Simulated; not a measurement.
**Li2Ge2O5 — ¹⁷O NMR of the central transition**

Cell: a computed structure from the Materials Project (it need not be an observed phase).

Space group Ccc2 (No. 37); a = 5.9417, b = 15.2926, c = 4.9491 Å.

| site | Wyckoff | site symmetry | x | y | z |
| --- | --- | --- | --- | --- | --- |
| Li | 8d | 1 | 0.8509 | 0.0555 | 0.3952 |
| Ge | 8d | 1 | 0.6608 | 0.1457 | 0.9011 |
| O9 | 8d | 1 | 0.1599 | 0.0661 | 0.5090 |
| O11 | 4c | ..2 | 0.7500 | 0.7500 | 0.4944 |
| O14 | 8d | 1 | 0.6138 | 0.8654 | 0.0474 |

One atom of each set is listed; the run and its k-mesh use a cell of 18 atoms with edges of 8.20, 8.20, 4.95 Å.

Level of theory: DFT, r2SCAN, plane waves and PAW, scalar-relativistic, 500 eV cutoff, Γ-centred 4×4×4 k-points, Fermi–Dirac smearing 0.02 eV.

¹⁷O has I = 5/2 and Q = -25.58 mb (Pyykkö 2018); at 35.2 T its Larmor frequency is ν₀ = 203.3 MHz. Only the quadrupole interaction is simulated: positions count from each site's isotropic chemical shift, and J coupling is left out, as are shift anisotropy and dipolar coupling, which fast spinning averages.

Problem. Give C_Q, η, the quadrupolar product P_Q = |C_Q|(1 + η²/3)^½, the second-order isotropic shift and the breadth of the pattern (fast magic-angle spinning) for each O site.

Solution. 

```csv
site,first shell,C_Q (MHz),η,P_Q (MHz),δ_QIS (ppm),breadth (kHz)
O9,"1 Ge at 1.70 Å, 3 Li at 1.92–1.94 Å; also 1 Li at 3.04 Å",-6.37,0.04,6.37,-5.90,2.61
O11,"2 Ge at 1.74 Å, angle 149°",-8.45,0.32,8.59,-10.7,5.00
O14,"2 Ge at 1.78–1.79 Å, 1 Li at 2.00 Å",-6.60,0.83,7.31,-7.76,3.56
```

δ_QIS = −(ν_Q²/30ν₀²)[I(I+1) − 3/4](1 + η²/3) × 10⁶ ppm with ν_Q = 3|C_Q|/[2I(2I−1)]; it falls as 1/B₀² in ppm, and the breadth as 1/B₀ in kHz.

At O9 V_zz points along its shortest bond, to Ge (within 2°). At O11 V_zz runs parallel to the line that joins its two neighbours (within 1°).

Timing: the run behind this (18 atoms in its input) took 90 s of wall time on one thread of Arm Neoverse V2. Launch command: `dft run input.yaml --threads 1 --pin off --max-ram 2560MiB --backend cpu --events-out ev --progress --plain --runs-dir out`. The host was shared, so the time is rough. The program was a development build.
